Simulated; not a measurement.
# Cu3PdN: from the listed structure to its properties

The task, for Cu3PdN: relax cell and atoms, compute bands, density of states and charges and compare with the cell as listed.

Method: DFT PBE, scalar-relativistic, plane waves, PAW.

## (1) Starting point

The structure is cubic, space group Pm-3m (No. 221). Conventional cell: a = 3.879 Å, b = 3.879 Å, c = 3.879 Å, α = 90.00°, β = 90.00°, γ = 90.00°. Cu (site symmetry 4/mmm) is surrounded by 2 N at 1.94 Å. Pd (site symmetry m-3m) is surrounded by 12 Cu at 2.74 Å. Around N (site symmetry m-3m) lie 6 Cu at 1.94 Å.

As a file:

```cif
data_structure
_symmetry_space_group_name_H-M 'P 1'
_symmetry_Int_Tables_number 1
_cell_length_a 3.8787
_cell_length_b 3.8787
_cell_length_c 3.8787
_cell_angle_alpha 90.000
_cell_angle_beta 90.000
_cell_angle_gamma 90.000
_cell_volume 58.35
loop_
_atom_site_label
_atom_site_type_symbol
_atom_site_fract_x
_atom_site_fract_y
_atom_site_fract_z
_atom_site_occupancy
Cu1 Cu 0.50000 0.00000 0.00000 1
Cu2 Cu 0.00000 0.50000 0.00000 1
Cu3 Cu 0.00000 0.00000 0.50000 1
Pd1 Pd 0.50000 0.50000 0.50000 1
N1 N 0.00000 0.00000 0.00000 1
```

Source of the structure: the Materials Project (structure only).

## (2) Probe: one point at the start

File input.yaml:

```yaml
crystal:
  lattice:
    - [3.878729, 0.0, 0.0]
    - [0.0, 3.878729, 0.0]
    - [0.0, 0.0, 3.878729]
  atoms:
    - { symbol: Cu, position: [0.5, 0.0, 0.0], spin: 1.0 }
    - { symbol: Cu, position: [0.0, 0.5, 0.0], spin: 1.0 }
    - { symbol: Cu, position: [0.0, 0.0, 0.5], spin: 1.0 }
    - { symbol: Pd, position: [0.5, 0.5, 0.5] }
    - { symbol: "N", position: [0.0, 0.0, 0.0] }
basis:
  ecutwfc: 420
kpoints:
  mp_grid: { grid: [6, 6, 6] }
hamiltonian:
  xc: pbe
scf:
  occupations: { method: gaussian, width: 0.1 }
  lower_state_search: "off"
output:
  forces: true
  stress: true
  eigenvalues: true
  populations: true
magnetization:
  spin_polarized: true
```

Launch:

```console
$ dft run input.yaml --threads 1 --pin off --max-ram 2560MiB --backend cpu --events-out ev --progress --plain --runs-dir out
```

The program printed, cut to the lines that bear on the results:

```text
[...]
SCF converged after 17 iterations
Magnetization: 0.0000 μB (40.0000 up, 40.0000 down)
Absolute magnetization: 0.0000 μB (∫|ρ↑−ρ↓|, with the PAW one-centre terms)
Spin contamination: 0.0000 ħ² per cell (⟨S²⟩ above its minimum at these occupations)
Per-site moments (μB) at R_I (Å): [(1.2114399070298677e-7, 0.79998785625), (1.2114399108991028e-7, 0.79998785625), (1.2114399081691953e-7, 0.79998785625), (1.08706157983984e-6, 1.1313536760425278), (1.1710896701667235e-6, 0.79998785625)]
Free energy (F): -27231.784924 eV
[...]
E sigma→0 (E₀):  -27231.783391 eV
Entropy (-TS):   -0.003066 eV (-0.613 meV/atom)
Fermi energy:    16.679462 eV
[...]
--- Forces (eV/Å), atoms counted from 1 ---
  atom   1  Cu    -0.00000000    -0.00000000    -0.00000000
  atom   2  Cu     0.00000000     0.00000000    -0.00000000
  atom   3  Cu     0.00000000     0.00000000     0.00000000
  atom   4  Pd     0.00000000    -0.00000000     0.00000000
  atom   5  N      0.00000000    -0.00000000     0.00000000
[...]
--- Stress (GPa, compression-positive) ---
        0.609497       0.000000       0.000000
       -0.000000       0.609497       0.000000
        0.000000       0.000000       0.609497
  P = ⅓ Tr σ = 0.6095 GPa (6.095 kbar)
--- Band table (eV; the first three rows and the last of 40) ---
[...]
--- Löwdin populations: 5 sites ---
  site symbol       q [e]    m [muB]
     0     Cu     18.4987    -0.0000
     1     Cu     18.4987    -0.0000
     2     Cu     18.4987    -0.0000
     3     Pd     17.6627     0.0000
     4      N      6.1174     0.0000
  spilling = 0.009049 (of n_electrons = 80.000000)
```

Run time: 14 s. Hardware: 1 thread of Arm Neoverse V1, shared host; peak memory 0.39 GiB.

By site:

```csv
atom,Löwdin electrons
Cu1,18.50
Cu2,18.50
Cu3,18.50
Pd4,17.66
N5,6.12
```

The Löwdin counts miss 0.72 of the 80 electrons, which the atomic orbitals do not span, so they are no charges.

The probe gives pressure 0.6 GPa, largest force 0.00 eV/Å, gap on this mesh none (metal). The gap decides the next run's mesh: 10×10×10 points.

## (3) Full relaxation

File input.yaml:

```yaml
crystal:
  lattice:
    - [3.878729, 0.0, 0.0]
    - [0.0, 3.878729, 0.0]
    - [0.0, 0.0, 3.878729]
  atoms:
    - { symbol: Cu, position: [0.5, 0.0, 0.0] }
    - { symbol: Cu, position: [0.0, 0.5, 0.0] }
    - { symbol: Cu, position: [0.0, 0.0, 0.5] }
    - { symbol: Pd, position: [0.5, 0.5, 0.5] }
    - { symbol: "N", position: [0.0, 0.0, 0.0] }
basis:
  ecutwfc: 420
kpoints:
  mp_grid: { grid: [10, 10, 10] }
hamiltonian:
  xc: pbe
scf:
  occupations: { method: gaussian, width: 0.1 }
output:
  forces: true
  stress: true
  eigenvalues: true
  write_density: true
  write_potential: true
  elf: true
  volumetric_format: npy
relax:
  adjacent_minimum: "off"
  f_tol: 0.005
  max_steps: 80
  cell: { stress_tol: 0.05 }
```

Launch:

```console
$ dft run input.yaml --threads 1 --pin off --max-ram 2560MiB --backend cpu --events-out ev --progress --plain --runs-dir out
```

The program printed, cut to the lines that bear on the results:

```text
Warning: RAYON_NUM_THREADS=1 ignored (pool sized by the plan → 1); use --threads N
[...]
Pseudopotentials: kind: paw
Pseudopotential: Cu, paw, valence charge 19, recommended cutoff 420 eV (normal), Cu.paw
Pseudopotential: Pd, paw, valence charge 18, recommended cutoff 420 eV (normal), Pd.paw
Pseudopotential: N, paw, valence charge 5, recommended cutoff 420 eV (normal), N.paw
Functional definition: PBE
[...]
Crystal: 5 atoms, lattice volume = 58.354 Å³
Basis set: ecut = 420 eV, 1189 PW (Γ), exchange–correlation on 54×54×54 points (8 copies of the dense FFT grid, shifted against one another)
Bands: 48, of which v1, the nominal top of the filled ones, is band 40 counted from 1 (39 counted from 0)
Symmetry: 48 space group operations
Space group: Pm-3m (ITA 221), of the structure as read, at distance tolerance 3.9e-5 Å
k-points: 56 of 1000
[...]
        0.008110      -0.000000       0.000000
       -0.000000       0.008110       0.000000
        0.000000       0.000000       0.008110
  P = ⅓ Tr σ = 0.0081 GPa (0.081 kbar)
--- Band table (eV; the first three rows and the last of 56) ---
[...]
--- Relaxed structure (3 steps of the walk, 3 accepted, 1 SCFs on fresh bases) ---
  F+E_penalty+E_count = -27231.78263470 eV   max|allowed force component| = 6.679e-30 eV/Å   (the final SCF, on the basis selected at the relaxed cell)
  cell:  # Å, volume = 58.6290 Å³
    - [3.8848204103110264, 2.728400754548584e-34, -2.8888949165808538e-34]
    - [2.728400754548584e-34, 3.8848204103110264, 0.0]
    - [-2.407412430484045e-34, 0.0, 3.8848204103110264]
  atoms:
    - { symbol: Cu, position: [0.5, 2.3378586528844042e-35, 1.0137617167376088e-35] }
    - { symbol: Cu, position: [2.420614711411294e-35, 0.5, 3.9309127792089187e-36] }
    - { symbol: Cu, position: [4.075735881592366e-35, -5.586033949409912e-36, 0.5] }
    - { symbol: Pd, position: [0.5, 0.5, 0.5] }
    - { symbol: N, position: [6.62048468105315e-36, 7.861825558264294e-36, 8.275605850312519e-37] }
```

Wall time 40 s (1 thread of Arm Neoverse V1, shared host); peak memory 0.42 GiB.

Relaxation path:

```csv
step,E - E(step 1) (eV/cell),largest force component (eV/Å),pressure (GPa),volume (Å³)
1,0.0000,0.0000,0.77,58.35
2,-0.0003,0.0000,0.33,58.51
3,-0.0002,0.0000,0.00,58.63
4,-0.0008,0.0000,0.01,58.63
```

Step 1 is the start. Step 4 repeats the geometry before it on a plane-wave basis chosen anew for that cell, so its energy need not be comparable with the rows above.

|  | before | after | change |
| --- | --- | --- | --- |
| a (Å) | 3.879 | 3.885 | +0.2 % |
| b (Å) | 3.879 | 3.885 | +0.2 % |
| c (Å) | 3.879 | 3.885 | +0.2 % |
| volume (Å³/atom) | 11.67 | 11.73 | +0.5 % |
| shortest distance (Å) | 1.939 | 1.942 | +0.2 % |
| space group (0.01 Å) | Pm-3m | Pm-3m | same |

Forces and stress were held to the start's 48 operations: a distortion of lower symmetry was not tested.

Density in a lattice plane of the grid's cell (edges 3.88 and 3.88 Å, at 0.000 of the third edge), which holds Cu and N.

Ten even steps from '0' (0.08 e/Å³) to '9' (70.06 e/Å³):
```
000000000125652100000000
000000000011211000000000
000000000000000000000000
000000000000000000000000
000000000000000000000000
000000000000000000000000
000000000000000000000000
211000000000000000000011
652100000000000000000125
973100000000000000000137
652100000000000000000125
211000000000000000000011
000000000000000000000000
000000000000000000000000
000000000000000000000000
000000000000000000000000
000000000000000000000000
000000000011211000000000
000000000125652100000000
000000000137973100000000
```
Columns run along the first of these edges and rows up along the second, over one cell in 24 and 20 even steps from the bottom left corner. Atoms in the plane (fractional): Cu at (0.50, 0.00), Cu at (0.00, 0.50), N at (0.00, 0.00).

ELF in the same plane.

Values, 12 rows by 12 columns:
```
0.46 0.68 0.73 0.25 0.18 0.43 0.65 0.43 0.18 0.25 0.73 0.68
0.77 0.73 0.55 0.21 0.15 0.22 0.25 0.22 0.15 0.21 0.55 0.73
0.29 0.25 0.21 0.17 0.14 0.15 0.16 0.15 0.14 0.17 0.21 0.25
0.20 0.18 0.15 0.14 0.17 0.18 0.18 0.18 0.17 0.14 0.15 0.18
0.65 0.43 0.22 0.15 0.18 0.19 0.19 0.19 0.18 0.15 0.22 0.43
0.92 0.65 0.25 0.16 0.18 0.19 0.18 0.19 0.18 0.16 0.25 0.65
0.65 0.43 0.22 0.15 0.18 0.19 0.19 0.19 0.18 0.15 0.22 0.43
0.20 0.18 0.15 0.14 0.17 0.18 0.18 0.18 0.17 0.14 0.15 0.18
0.29 0.25 0.21 0.17 0.14 0.15 0.16 0.15 0.14 0.17 0.21 0.25
0.77 0.73 0.55 0.21 0.15 0.22 0.25 0.22 0.15 0.21 0.55 0.73
0.46 0.68 0.73 0.25 0.18 0.43 0.65 0.43 0.18 0.25 0.73 0.68
0.00 0.46 0.77 0.29 0.20 0.65 0.92 0.65 0.20 0.29 0.77 0.46
```
Columns run along the first of these edges and rows up along the second, over one cell in 12 and 12 even steps from the bottom left corner. Atoms in the plane (fractional): Cu at (0.50, 0.00), Cu at (0.00, 0.50), N at (0.00, 0.00).

Both are smooth fields of the valence electrons: close to the nuclei they are not physical.

Outside the cores ELF peaks at 0.81 in the shell around N, 0.6 Å from N.

## (4) Variant: mp_grid.grid [5, 5, 5], occupations.method tetrahedron_uncorrected, mixing.algorithm broyden, mixing.beta 0.2, width left out

File input.yaml:

```yaml
crystal:
  lattice:
    - [3.8848204103, 0.0, 0.0]
    - [0.0, 3.8848204103, 0.0]
    - [0.0, 0.0, 3.8848204103]
  atoms:
    - { symbol: Cu, position: [0.5, 0.0, 0.0] }
    - { symbol: Cu, position: [0.0, 0.5, 0.0] }
    - { symbol: Cu, position: [0.0, 0.0, 0.5] }
    - { symbol: Pd, position: [0.5, 0.5, 0.5] }
    - { symbol: "N", position: [0.0, 0.0, 0.0] }
basis:
  ecutwfc: 420
kpoints:
  mp_grid: { grid: [5, 5, 5] }
hamiltonian:
  xc: pbe
scf:
  occupations: { method: tetrahedron_uncorrected }
  mixing: { algorithm: broyden, beta: 0.2 }
output:
  forces: true
  eigenvalues: true
  stress: true
```

Launch:

```console
$ dft run input.yaml --threads 1 --pin off --max-ram 2560MiB --backend cpu --events-out ev --progress --plain --runs-dir out
```

The program printed, cut to the lines that bear on the results:

```text
Warning: RAYON_NUM_THREADS=1 ignored (pool sized by the plan → 1); use --threads N
band count auto-derived: 49 (N_el = 80.0; filled up to band 40; 48 by the electrons, moments and atoms)
[...]
[... 5 set-up lines as earlier in the session ...]
[...]
Crystal: 5 atoms, lattice volume = 58.629 Å³
Basis set: ecut = 420 eV, 1189 PW (Γ), exchange–correlation on 54×54×54 points (8 copies of the dense FFT grid, shifted against one another)
Bands: 49, of which v1, the nominal top of the filled ones, is band 40 counted from 1 (39 counted from 0)
[... 1 set-up line as earlier in the session ...]
[...]
SCF converged after 10 iterations
Stability not checked: this state was not tested for a lower state beside it, because the mixer in use, unlike msr1, does not test its closes by its own steps (another_mixer; see scf.mixing.algorithm and scf.lower_state_search)
Free energy (F): -27231.790767 eV
[...]
E sigma→0 (E₀):  -27231.790767 eV
Fermi energy:    16.136464 eV
[...]
--- Forces (eV/Å), atoms counted from 1 ---
  atom   1  Cu     0.00000000    -0.00000000    -0.00000000
  atom   2  Cu     0.00000000    -0.00000000    -0.00000000
  atom   3  Cu     0.00000000     0.00000000    -0.00000000
  atom   4  Pd     0.00000000    -0.00000000    -0.00000000
  atom   5  N     -0.00000000     0.00000000     0.00000000
[...]
--- Stress (GPa, compression-positive) ---
       -0.155258      -0.000000       0.000000
       -0.000000      -0.155258       0.000000
       -0.000000       0.000000      -0.155258
  P = ⅓ Tr σ = -0.1553 GPa (-1.553 kbar)
--- Band table (eV; the first three rows and the last of 10) ---
[...]
```

Run time: 2.5 s. Hardware: 1 thread of Arm Neoverse V1, shared host; peak memory 0.31 GiB.

| run | ending | energy change | pressure (GPa) | gap (eV) | force (eV/Å) | cycles | time |
| --- | --- | --- | --- | --- | --- | --- | --- |
| step 3 | converged | 0 | 0.0 | 0.00 | 0.00 | - | 40 s |
| variant | converged | -1.9 meV/atom (σ→0) | -0.2 | 0.28 | 0.00 | 10 | 2.5 s |

Changing the k-point mesh, smearing and mixing moves the energy by -1.9 meV/atom (σ→0 values), and a gap of 0.28 eV opens on the mesh. More than one kind of setting changed, and this run alone doesn't tell their shares apart. A gap read on a mesh depends on which points the mesh holds, and a coarse mesh shifts the density too.

[end of part 1 of 2]
